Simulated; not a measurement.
# Te2Pt: a line through a two-coordinate scan

One line of a two-coordinate grid on Te2Pt (P-3m1, No. 164; 3 atoms in the cell): c/a of the conventional cell is varied, at volume per atom = 27.17 Å³.

The COD entry's cell or inner coordinates are ideal or old and differ from later refinements, so a difference from it is no clean test against experiment.

Program: an electronic-structure code. Level of theory: DFT PBEsol, scalar-relativistic, plane waves, PAW. These are calculated values, not measurements.

16 further runs of the same task are left out: 16 set aside as unsound or not needed.

**1. The system as given**

The structure is trigonal, space group P-3m1 (No. 164). Conventional cell: a = 4.044 Å, b = 4.044 Å, c = 5.138 Å, α = 90.00°, β = 90.00°, γ = 120.00°. Te (site symmetry 3m) is surrounded by 3 Pt at 2.70 Å. Pt (site symmetry -3m) is surrounded by 6 Te at 2.70 Å.

As a file:

```
Te Pt
1.0
     4.04438    0.00000    0.00000
    -2.02219    3.50254    0.00000
     0.00000    0.00000    5.13756
Te Pt
2 1
Direct
  0.33333 0.66667 0.26203
  0.66667 0.33333 0.73797
  0.00000 0.00000 0.00000
```

This cell was relaxed beforehand with the same method: volume 24.26 Å³/atom, gap on the mesh none (metal).

**2. The scan**

The energy is mapped over volume and the cell's shape.

First coordinate, volume per atom: 7 values from 21.35 to 27.17 Å³. Second coordinate, c/a of the conventional cell: 7 values from 1.126 to 1.433.

Nothing else is relaxed (fractional coordinates fixed). Energies count from the relaxed crystal. Points are written as (first, second).

**3. Point (27.17 Å³, 1.126)**

The input, input.yaml:

```yaml
crystal:
  lattice:
    - [4.3723403118, 0.0, 0.0]
    - [-2.1861701559, 3.786557784, 0.0]
    - [0.0, 0.0, 4.923255191]
  atoms:
    - { symbol: Te, position: [0.3333333333, 0.6666666667, 0.2620275194] }
    - { symbol: Te, position: [0.6666666667, 0.3333333333, 0.7379724806] }
    - { symbol: Pt, position: [0.0, 0.0, 0.0] }
basis:
  ecutwfc: 420
kpoints:
  mp_grid: { grid: [12, 12, 8] }
hamiltonian:
  xc: pbesol
  pseudopotentials: { kind: paw, paw: { folder: soft_1 } }
scf:
  occupations: { method: gaussian, width: 0.15 }
output:
  forces: true
  stress: true
  eigenvalues: true
```

On the command line:

```console
> dft run input.yaml --threads 1 --pin off --max-ram 2048MiB --backend cpu --events-out ev --progress --plain --runs-dir out
```

The program printed (excerpt; [...] marks lines left out):

```text
Warning: <dir> the record states the generating functional pbe (its physics header spells it `PBE`), which answers neither for hamiltonian.xc's functional nor for the pbesol family's — results may be inconsistent (PPs are generated against a specific XC)
[...]
Warning: RAYON_NUM_THREADS=1 ignored (pool sized by the plan → 1); use --threads N
[...]
Pseudopotentials: kind: paw
Pseudopotential: Te, paw, valence charge 16, recommended cutoff 420 eV (normal), <dir>
Pseudopotential: Pt, paw, valence charge 18, recommended cutoff 420 eV (normal), <dir>
Functional definition: PBEsol
[...]
Crystal: 3 atoms, lattice volume = 81.510 Å³
Basis set: ecut = 420 eV, 1583 PW (Γ), exchange–correlation on 60×60×72 points (8 copies of the dense FFT grid, shifted against one another)
Bands: 30, of which v1, the nominal top of the filled ones, is band 25 counted from 1 (24 counted from 0)
Symmetry: 12 space group operations
Space group: P-3m1 (ITA 164), of the structure as read, at distance tolerance 4.3e-5 Å
k-points: 131 of 1152
[...]
SCF iter   1: F=—  HF=-26190.323864 eV  |F-HF|=—  |Δ(HF+E_count)|=         —  Δρ=7.59e-2  dr2=6.64e0  ethr=3.10e-3  ⟨swp⟩=7.1  Hψ=17826  notcnv=0
[...]
SCF iter   9: F=-26189.301291 eV  HF=-26189.301291 eV  |F-HF|=1.60e-9  |Δ(HF+E_count)|=   5.44e-9  Δρ=2.75e-6  dr2=6.16e-9  ethr=2.00e-10  ⟨swp⟩=8.5  Hψ=17477  notcnv=0
[...]
SCF converged after 9 iterations
Free energy (F): -26189.301291 eV
[...]
E sigma→0 (E₀):  -26189.293892 eV
Entropy (-TS):   -0.014798 eV (-4.933 meV/atom)
Fermi energy:    11.463575 eV
[...]
--- Forces (eV/Å), atoms counted from 1 ---
  atom   1  Te     0.00000000     0.00000000    -0.63192067
  atom   2  Te     0.00000000    -0.00000000     0.63192067
  atom   3  Pt     0.00000000     0.00000000     0.00000000
[...]
--- Stress (GPa, compression-positive) ---
      -13.577157      -0.000000      -0.000000
       -0.000000     -13.577157       0.000000
        0.000000       0.000000      -4.792685
  P = ⅓ Tr σ = -10.6490 GPa (-106.490 kbar)
--- Band table (eV; the first three rows and the last of 131) ---
[...]
```

Wall time 5.7 s (1 thread of AMD EPYC 9R45 (Zen 5), shared host); peak memory 0.56 GiB.

That is 174 meV/atom from the zero.

**4. Grid point (27.17 Å³, 1.172)**

Changes to input.yaml since step 3:

```diff
@@ -2,5 +2,5 @@
   lattice:
-    - [4.3723403118, 0.0, 0.0]
-    - [-2.1861701559, 3.786557784, 0.0]
-    - [0.0, 0.0, 4.923255191]
+    - [4.3141262286, 0.0, 0.0]
+    - [-2.1570631143, 3.7361429091, 0.0]
+    - [0.0, 0.0, 5.0570187651]
   atoms:
```

On the command line:

```console
> dft run input.yaml --threads 1 --pin off --max-ram 2048MiB --backend cpu --events-out ev --progress --plain --runs-dir out
```

The program printed (excerpt; [...] marks lines left out):

```text
[...]
SCF converged after 9 iterations
Free energy (F): -26189.408259 eV
[...]
E sigma→0 (E₀):  -26189.400710 eV
Entropy (-TS):   -0.015098 eV (-5.033 meV/atom)
Fermi energy:    11.488734 eV
[...]
--- Forces (eV/Å), atoms counted from 1 ---
  atom   1  Te     0.00000000    -0.00000000    -0.69663564
  atom   2  Te    -0.00000000     0.00000000     0.69663564
  atom   3  Pt     0.00000000    -0.00000000     0.00000000
[...]
--- Stress (GPa, compression-positive) ---
      -12.530965       0.000000      -0.000000
       -0.000000     -12.530965       0.000000
       -0.000000       0.000000      -5.658470
  P = ⅓ Tr σ = -10.2401 GPa (-102.401 kbar)
--- Band table (eV; the first three rows and the last of 131) ---
[...]
```

Run time: 5.5 s. Hardware: 1 thread of AMD EPYC 9R45 (Zen 5), shared host; peak memory 0.56 GiB.

That is 138 meV/atom from the zero.

**5. Changing settings: accuracy high, ecutwfc left out**

Changes to input.yaml since step 4:

```diff
@@ -9,4 +9,2 @@
     - { symbol: Pt, position: [0.0, 0.0, 0.0] }
-basis:
-  ecutwfc: 420
 kpoints:
@@ -20,3 +18,4 @@
   forces: true
+  eigenvalues: true
   stress: true
-  eigenvalues: true
+accuracy: high
```

On the command line:

```console
> dft run input.yaml --threads 1 --pin off --max-ram 2048MiB --backend cpu --events-out ev --progress --plain --runs-dir out
```

The program printed (excerpt; [...] marks lines left out):

```text
Warning: <dir> the record states the generating functional pbe (its physics header spells it `PBE`), which answers neither for hamiltonian.xc's functional nor for the pbesol family's — results may be inconsistent (PPs are generated against a specific XC)
[...]
Warning: RAYON_NUM_THREADS=1 ignored (pool sized by the plan → 1); use --threads N
[...]
[... 4 set-up lines as earlier in the session ...]
[...]
Crystal: 3 atoms, lattice volume = 81.510 Å³
Basis set: ecut = 420 eV, 1583 PW (Γ), exchange–correlation on 72×72×80 points (8 copies of the dense FFT grid, shifted against one another)
Bands: 30, of which v1, the nominal top of the filled ones, is band 25 counted from 1 (24 counted from 0)
[... 2 set-up lines as earlier in the session ...]
k-points: 131 of 1152
[...]
SCF iter   1: F=—  HF=-26190.454668 eV  |F-HF|=—  |Δ(HF+E_count)|=         —  Δρ=7.64e-2  dr2=6.72e0  ethr=3.10e-3  ⟨swp⟩=7.1  Hψ=17817  notcnv=0
[...]
SCF iter  11: F=-26189.408259 eV  HF=-26189.408259 eV  |F-HF|=1.46e-11  |Δ(HF+E_count)|=  2.91e-11  Δρ=1.96e-7  dr2=4.16e-11  ethr=1.00e-12  ⟨swp⟩=5.0  Hψ=15123  notcnv=0
[...]
SCF converged after 11 iterations
Free energy (F): -26189.408259 eV
[...]
E sigma→0 (E₀):  -26189.400710 eV
Entropy (-TS):   -0.015098 eV (-5.033 meV/atom)
Fermi energy:    11.488729 eV
[...]
--- Forces (eV/Å), atoms counted from 1 ---
  atom   1  Te    -0.00000000    -0.00000000    -0.69663305
  atom   2  Te     0.00000000     0.00000000     0.69663305
  atom   3  Pt    -0.00000000    -0.00000000     0.00000000
[...]
--- Stress (GPa, compression-positive) ---
      -12.531014      -0.000000      -0.000000
       -0.000000     -12.531014      -0.000000
       -0.000000       0.000000      -5.658524
  P = ⅓ Tr σ = -10.2402 GPa (-102.402 kbar)
--- Band table (eV; the first three rows and the last of 131) ---
[...]
```

Run time: 7 s. Hardware: 1 thread of AMD EPYC 9R45 (Zen 5), shared host; peak memory 0.57 GiB.

```
    run     ending  energy change  pressure (GPa)  gap (eV)  force (eV/Å)  cycles   time
 step 4  converged              0           -10.2      0.00          0.70       9  5.5 s
variant  converged   0.0 meV/atom           -10.2      0.00          0.70      11    7 s
```

The changed input (accuracy level) leaves the energy the same to the digits printed.

**6. The run at (27.17 Å³, 1.220)**

Changes to input.yaml since step 4:

```diff
@@ -2,5 +2,5 @@
   lattice:
-    - [4.3141262286, 0.0, 0.0]
-    - [-2.1570631143, 3.7361429091, 0.0]
-    - [0.0, 0.0, 5.0570187651]
+    - [4.2566820958, 0.0, 0.0]
+    - [-2.1283410479, 3.6863948308, 0.0]
+    - [0.0, 0.0, 5.1944291615]
   atoms:
@@ -22 +22,5 @@
   eigenvalues: true
+  write_density: true
+  write_potential: true
+  elf: true
+  volumetric_format: npy
```

On the command line:

```console
> dft run input.yaml --threads 1 --pin off --max-ram 2048MiB --backend cpu --events-out ev --progress --plain --runs-dir out
```

The program printed (excerpt; [...] marks lines left out):

```text
[...]
SCF converged after 8 iterations
Free energy (F): -26189.488066 eV
[...]
E sigma→0 (E₀):  -26189.480195 eV
Entropy (-TS):   -0.015743 eV (-5.248 meV/atom)
Fermi energy:    11.513370 eV
[...]
--- Forces (eV/Å), atoms counted from 1 ---
  atom   1  Te     0.00000000    -0.00000000    -0.77230067
  atom   2  Te     0.00000000     0.00000000     0.77230067
  atom   3  Pt    -0.00000000     0.00000000     0.00000000
[...]
--- Stress (GPa, compression-positive) ---
      -11.388446      -0.000000      -0.000000
       -0.000000     -11.388446       0.000000
       -0.000000       0.000000      -6.577702
  P = ⅓ Tr σ = -9.7849 GPa (-97.849 kbar)
--- Band table (eV; the first three rows and the last of 131) ---
[...]
```

It took 7.4 s on 1 thread of AMD EPYC 9R45 (Zen 5), shared host; peak memory 0.55 GiB.

Density in a lattice plane of the grid's cell (edges 4.26 and 5.19 Å, at 0.000 of the third edge), which holds Pt.

Ten even steps from '0' (0.02 e/Å³) to '9' (11.77 e/Å³):
```
87531000000000001357
55310000000000000135
21100000000000000011
00000000000000000000
00000000000000000000
00000000000000000000
00000000000000000000
00000000000000000000
00000000000000000000
00000000000000000000
00000000000000000000
00000000000000000000
00000000000000000000
00000000000000000000
00000000000000000000
00000000000000000000
21100000000000000011
55310000000000000135
87531000000000001357
99631000000000001369
```
Columns run along the first of these edges and rows up along the second, over one cell in 20 and 20 even steps from the bottom left corner. Atoms in the plane (fractional): Pt at (0.00, 0.00).

ELF in the same plane.

Values, 12 rows by 10 columns:
```
0.58 0.54 0.36 0.29 0.30 0.27 0.30 0.29 0.36 0.54
0.51 0.40 0.29 0.38 0.46 0.46 0.46 0.38 0.29 0.40
0.31 0.28 0.29 0.44 0.52 0.51 0.52 0.44 0.29 0.28
0.17 0.16 0.21 0.38 0.52 0.54 0.52 0.38 0.21 0.16
0.04 0.05 0.09 0.21 0.36 0.42 0.36 0.21 0.09 0.05
0.02 0.02 0.05 0.12 0.21 0.25 0.21 0.12 0.05 0.02
0.04 0.05 0.09 0.21 0.36 0.42 0.36 0.21 0.09 0.05
0.17 0.16 0.21 0.38 0.52 0.54 0.52 0.38 0.21 0.16
0.31 0.28 0.29 0.44 0.52 0.51 0.52 0.44 0.29 0.28
0.51 0.40 0.29 0.38 0.46 0.46 0.46 0.38 0.29 0.40
0.58 0.54 0.36 0.29 0.30 0.27 0.30 0.29 0.36 0.54
0.62 0.58 0.45 0.27 0.21 0.16 0.21 0.27 0.45 0.58
```
Columns run along the first of these edges and rows up along the second, over one cell in 10 and 12 even steps from the bottom left corner. Atoms in the plane (fractional): Pt at (0.00, 0.00).

Both are smooth fields of the valence electrons: close to the nuclei they are not physical.

Outside the cores ELF peaks at 0.69 beside Te, off the lines to its neighbours, 1.2 Å from Te; 0.61 on the Te–Pt line, 1.3 Å from Te.

On the map this point reads 112 meV/atom.

**7. Grid point (27.17 Å³, 1.270)**

Changes to input.yaml since step 6:

```diff
@@ -2,5 +2,5 @@
   lattice:
-    - [4.2566820958, 0.0, 0.0]
-    - [-2.1283410479, 3.6863948308, 0.0]
-    - [0.0, 0.0, 5.1944291615]
+    - [4.2000877919, 0.0, 0.0]
+    - [-2.1000438959, 3.637382726, 0.0]
+    - [0.0, 0.0, 5.3353574983]
   atoms:
@@ -22,5 +22 @@
   eigenvalues: true
-  write_density: true
-  write_potential: true
-  elf: true
-  volumetric_format: npy
```

On the command line:

```console
> dft run input.yaml --threads 1 --pin off --max-ram 2048MiB --backend cpu --events-out ev --progress --plain --runs-dir out
```

The program printed (excerpt; [...] marks lines left out):

```text
Warning: <dir> the record states the generating functional pbe (its physics header spells it `PBE`), which answers neither for hamiltonian.xc's functional nor for the pbesol family's — results may be inconsistent (PPs are generated against a specific XC)
[...]
Warning: RAYON_NUM_THREADS=1 ignored (pool sized by the plan → 1); use --threads N
[...]
[... 4 set-up lines as earlier in the session ...]
[...]
Crystal: 3 atoms, lattice volume = 81.510 Å³
Basis set: ecut = 420 eV, 1583 PW (Γ), exchange–correlation on 60×60×72 points (8 copies of the dense FFT grid, shifted against one another)
Bands: 30, of which v1, the nominal top of the filled ones, is band 25 counted from 1 (24 counted from 0)
[... 2 set-up lines as earlier in the session ...]
k-points: 131 of 1152
[...]
SCF iter   1: F=—  HF=-26190.624983 eV  |F-HF|=—  |Δ(HF+E_count)|=         —  Δρ=7.74e-2  dr2=6.86e0  ethr=3.10e-3  ⟨swp⟩=7.1  Hψ=17774  notcnv=0
[...]
SCF iter   9: F=-26189.539003 eV  HF=-26189.539003 eV  |F-HF|=2.90e-9  |Δ(HF+E_count)|=   5.20e-8  Δρ=1.85e-6  dr2=3.65e-9  ethr=2.00e-10  ⟨swp⟩=3.9  Hψ=14596  notcnv=0
[...]
SCF converged after 9 iterations
Free energy (F): -26189.539003 eV
[...]
E sigma→0 (E₀):  -26189.530870 eV
Entropy (-TS):   -0.016266 eV (-5.422 meV/atom)
Fermi energy:    11.533856 eV
[...]
--- Forces (eV/Å), atoms counted from 1 ---
  atom   1  Te    -0.00000000     0.00000000    -0.85878327
  atom   2  Te     0.00000000    -0.00000000     0.85878327
  atom   3  Pt    -0.00000000    -0.00000000     0.00000000
[...]
--- Stress (GPa, compression-positive) ---
      -10.179921       0.000000      -0.000000
       -0.000000     -10.179921       0.000000
       -0.000000      -0.000000      -7.523080
  P = ⅓ Tr σ = -9.2943 GPa (-92.943 kbar)
--- Band table (eV; the first three rows and the last of 131) ---
[...]
```

It took 5.9 s on 1 thread of AMD EPYC 9R45 (Zen 5), shared host; peak memory 0.56 GiB.

Energy on the map's scale: 95 meV/atom.

[end of part 1 of 2]
